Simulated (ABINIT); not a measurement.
# RuN in ABINIT: convergence with cutoff

The system is RuN.

```
Ru N
1.0
     0.00000    2.28214    2.28214
     2.28214    0.00000    2.28214
     2.28214    2.28214    0.00000
Ru N
1 1
Direct
  0.00000 0.00000 0.00000
  0.25000 0.25000 0.25000
```

The cell comes from a database or a generator and needn't be the stable form of this composition.

| Property | Result |
| --- | --- |
| Program | ABINIT 10.8.3 (patched build) |
| Task | single point |
| Functional | LDA |
| Potentials or basis | JTH PAW LDA v2.0 |
| Cutoff | 286 eV |
| k mesh | 10 × 10 × 10 |
| Occupations | methfessel-paxton, width 0.1 eV |
| Spin | no spin polarisation |

These are the settings of the first run; the series varies cutoff, with any setting tied to it.

Hardware: 1 thread of Arm Neoverse V2, with other jobs on the host.

| cutoff | energy less the tightest run (meV/atom) | SCF cycles | CPU time (s) | peak memory (GiB) |
| --- | --- | --- | --- | --- |
| 10.5 Ha | 1767.91 | 14 | 6.2 | 0.09 |
| 13 Ha | 731.07 | 15 | 8.1 | 0.09 |
| 15.5 Ha | 305.71 | 16 | 13 | 0.09 |
| 18 Ha | 116.11 | 14 | 13 | 0.1 |
| 22 Ha | 23.81 | 15 | 20 | 0.1 |
| 26 Ha | 9.89 | 15 | 24 | 0.11 |
| 30 Ha | 8.45 | 14 | 27 | 0.12 |
| 35 Ha | 4.56 | 14 | 38 | 0.13 |
| 41.5 Ha | 0.00 | 16 | 48 | 0.14 |

Not settled before the last step: the energy (to 1 meV/atom). The tightest run that finished is the yardstick and may itself not be fully converged.
